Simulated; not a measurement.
## BN: zone-centre modes under pressure

BN, F-43m, a = 3.581 Å. The compound has several low-lying forms, and this is one of them. The program: LDA, PAW, 420 eV, Γ-centred 12×12×12 mesh on 2 atoms, fixed occupations; no spin polarisation. Cell and atoms are relaxed at each pressure with the symmetry kept; optical modes at Γ by linear response, in cm⁻¹, the highest, without the LO field.

| P (GPa) | V (Å³/atom) | ω1 |
| --- | --- | --- |
| 0 | 5.738 | 1068.0 |
| 5 | 5.669 | ? |
| 11 | 5.590 | 1102.9 |
| 22 | 5.458 | 1135.5 |

Problem. Get the mode's Grüneisen parameter γ = −d ln ω/d ln V from the other rows and predict the missing frequency.

Solution. ln(V/V0) = 0.0000, -0.0121, -0.0261, -0.0500; a line through ln(ω/ω0) of the 3 known rows gives ω1: γ = 1.226, predicted 1084.0, computed 1084.2. The miss is 0.0 %, or 1 % of the shift under pressure, so a constant γ serves at that level.

Cost: 4 timed runs behind this (LDA phonon) took 25 to 27 s of wall time each, on one thread of AMD EPYC 7571. The hosts were shared, so the times are rough. The program was a development build.
